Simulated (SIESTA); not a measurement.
The system is AgI.

```
I Ag
1.0
     0.00000    3.23650    3.23650
     3.23650    0.00000    3.23650
     3.23650    3.23650    0.00000
I Ag
1 1
Direct
  0.75000 0.75000 0.75000
  0.00000 0.00000 0.00000
```

Measurements of this composition are mostly on another form, of space group No. 229.

Base run:

| Quantity | Value |
| --- | --- |
| Program | SIESTA 5.4.2 |
| Functional | PBEsol |
| Potentials or basis | PseudoDojo 0.4 standard (PBEsol files) |
| Basis | DZP (energy shift 0.003 Ry; two zetas on semicore shells) |
| Grid cutoff | 800 Ry |
| Energy shift | 0.003 Ry |
| k mesh | 7 × 7 × 7 |
| Occupations | fermi-dirac, width 0.05 eV |
| Spin | no spin polarisation |

Its results: band gap on the k mesh 1.61 eV, direct; pressure 0.2 GPa.

Question: The run is repeated on the same cell with these changes: functional from PBEsol to LDA; potentials or basis from PseudoDojo 0.4 standard (PBEsol files) to PseudoDojo 0.4 standard (LDA files). What comes out?

Answer: Band gap on the k mesh 1.45 eV, direct; pressure -1.6 GPa.

Caveats: short orbitals over semicore shells can move pressures by several GPa; spin-orbit coupling is left out, which moves the levels of the heavy elements; the basis of atomic orbitals isn't converged, which shifts pressures, moduli and gaps.

Wall times with 2 atoms in the input: LDA band structure, 20 s; PBEsol band structure, 24 s. They ran on one thread of Arm Neoverse V1. Launch command: `siesta AgI.fdf > AgI.out 2>&1`. This isn't a like-for-like benchmark. The hosts were shared, so the times are rough.
